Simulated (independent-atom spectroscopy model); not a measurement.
## Na₃SbSe₄: neutron scattering length density

Material: Na₃SbSe₄, density 3.986 g/cm³ (from a cell in the Crystallography Open Database). Calculated from tabulated bound coherent scattering lengths (real part) and cross sections, with absorption scaled as 1/v; nuclear scattering only.

Input settings:

```yaml
task: "neutron"
elements: ["Na", "Sb", "Se"]
counts: [3, 1, 4]
density: 3.986   # g/cm^3
wavelength: 2.5   # A
hydrogen: "none present"
```

Wavelength 2.5 Å.

```
Scattering length density                                : 2.29 × 10⁻⁶ Å⁻²
Critical q                                               : 0.0107 Å⁻¹
Absorption coefficient                                   : 0.351 cm⁻¹
Incoherent coefficient                                   : 0.0291 cm⁻¹
N × coherent cross section (no crystal structure)        : 0.193 cm⁻¹
1/e length, absorption and incoherent                    : 26.3 mm
X-ray scattering length density at Cu Kα (rₑNΣf₁, Henke) : 29.0 × 10⁻⁶ Å⁻²
```
